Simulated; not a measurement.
Na5NbO5: levels and charges under dearer methods

A database entry relaxed whole under r2SCAN at zero pressure (C2/c, No. 15):

```xyz
22
Lattice="3.1332 -5.0956 0.0041 3.1332 5.0956 0.0041 -2.8814 0.0000 9.5602" Properties=species:S:1:pos:R:3 pbc="T T T"
Na    2.5052   -1.6166    5.5357
Na   -0.5610   -1.6166    8.8128
Na    0.8797    1.6166    4.0327
Na    3.9459    1.6166    0.7557
Na    2.4579   -1.1678    9.0914
Na   -0.5137   -1.1678    5.2572
Na    0.9270    1.1678    0.4771
Na    3.8986    1.1678    4.3113
Na    2.4128    3.3725    2.3942
Na    0.9721   -3.3725    7.1743
Nb    2.4128   -0.9367    2.3942
Nb    0.9721    0.9367    7.1743
O     0.9721   -0.9554    7.1743
O     2.4128    0.9554    2.3942
O     2.1779    1.7417    5.9163
O    -0.2337    1.7417    8.4322
O     1.2070   -1.7417    3.6522
O     3.6186   -1.7417    1.1362
O     2.4153    1.0913    8.5694
O    -0.4711    1.0913    5.7791
O     0.9696   -1.0913    0.9990
O     3.8560   -1.0913    3.7894
```

Its volume is 13.88 Å³ an atom, +0.1 % against the entry's 13.87, a cell as deposited in COD (1982).

Single points on this cell with plane-wave PAW DFT (r2SCAN 500 eV, hybrids 420 eV; fermi-dirac occupations of width 0.020 eV; no moments): r2SCAN on a 4×4×4 Γ-centred mesh; HSE06 on a 2×2×2 Γ-centred mesh; PBE0 on a 2×2×2 Γ-centred mesh.

Task: How do gap, pressure and charges move from level to level?

Result: The runs give:

| level | gap (eV), or kind | pressure (GPa) | Bader charge of Na (e) | Bader charge of Nb (e) | Bader charge of O (e) |
| --- | --- | --- | --- | --- | --- |
| r2SCAN | 3.15 | 0.0 | +0.86 | +2.71 | -1.40 |
| HSE06 | 4.19 | -0.6 | +0.86 | +2.77 | -1.41 |
| PBE0 | 4.92 | -0.6 | +0.86 | +2.78 | -1.42 |

Under r2SCAN the gap is 3.15 eV, over mesh and band path. HSE06 moves it by +1.04 eV and PBE0 by +1.78 eV; PBE0 keeps its exact exchange at long range, which widens the gap over HSE06's by 0.74 eV on their common mesh. The charge on Nb goes from +2.71 to +2.77 e under HSE06.

Caveats: the relaxation kept the start's symmetry; HSE06 is read on its mesh and at the zone's corners, PBE0 on its mesh alone; hybrid pressures are good to a few tenths of a GPa; pressure is positive in compression.

Time and hardware: 4 timed runs behind this (inputs of 22 atoms) took 72 s to 2.6 min of wall time each, on 6 threads of Intel Xeon Platinum 8488C (Sapphire Rapids). Launch command: `dft run input.yaml --threads 6 --pin off --max-ram 14336MiB --backend cpu --events-out ev --progress --plain --runs-dir out`. The hosts were shared with other jobs. The program was a development build.
